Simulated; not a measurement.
# ZrIr under compression and expansion

```
CELL_PARAMETERS angstrom
3.31800 0.00000 0.00000
0.00000 3.31800 0.00000
0.00000 0.00000 3.31800
ATOMIC_POSITIONS crystal
Zr 0.50000 0.50000 0.50000
Ir 0.00000 0.00000 0.00000
```

The geometry is COD entry 1523583, unchecked; take it as a test cell.

Spin polarisation is left out, and whether a magnetic state lies lower isn't shown here.

No spin–orbit coupling, which matters for the heavy atoms here.

Methods: DFT, PBEsol, all-electron LAPW, scalar-relativistic; DFT, PBEsol, PAW with the program's default frozen-core files, scalar-relativistic.

For LAPW: a Γ-centred 10×10×10 k mesh, Fermi–Dirac smearing of 0.05 eV, basis error target 0.25 meV/atom, no spin polarisation. PAW takes a cutoff of 420 eV at this cell (files made with PBE, cores remade for this functional). The runs share mesh, smearing and spin set-up. Plane-wave (PAW) pressures include the program's estimate of the Pulay term.

The cell above is scaled evenly, with fractional coordinates and shape held.

```csv
V/V(cell),V (Å³/atom),"P, LAPW (GPa)","P, PAW (GPa)"
0.9400,17.168,3.45,3.45
0.9600,17.534,-1.02,-1.02
0.9800,17.899,-5.02,-5.02
0.9900,18.081,-6.86,-6.86
1.0000,18.264,-8.60,-8.60
1.0100,18.447,-10.25,-10.25
1.0200,18.629,-11.80,-11.80
1.0400,18.995,-14.66,-14.66
1.0600,19.360,-17.22,-17.22
```

Problem. What do Birch–Murnaghan fits to the pressures give?

Solution. LAPW: V0 = 17.45 Å³/atom, B0 = 207 GPa, B0′ = 4.4; PAW: V0 = 17.45 Å³/atom, B0 = 208 GPa, B0′ = 4.4.

PAW's V0 lies 0.00 % from the all-electron value and its B0 0.0 %. Symmetry fixes shape and coordinates here, so this is the relaxed modulus.

Time and hardware: 18 timed runs behind this (inputs of 2 atoms) needed 3.4 to 47 s of wall time each (median 18 s), on one thread of Arm Neoverse V2 or Intel Xeon Platinum 8488C (Sapphire Rapids). Launch command: `dft run input.yaml --threads 1 --pin off --max-ram 3072MiB --backend cpu --events-out ev --progress --plain --runs-dir out`. The hosts were shared with other jobs. The program was a development build.
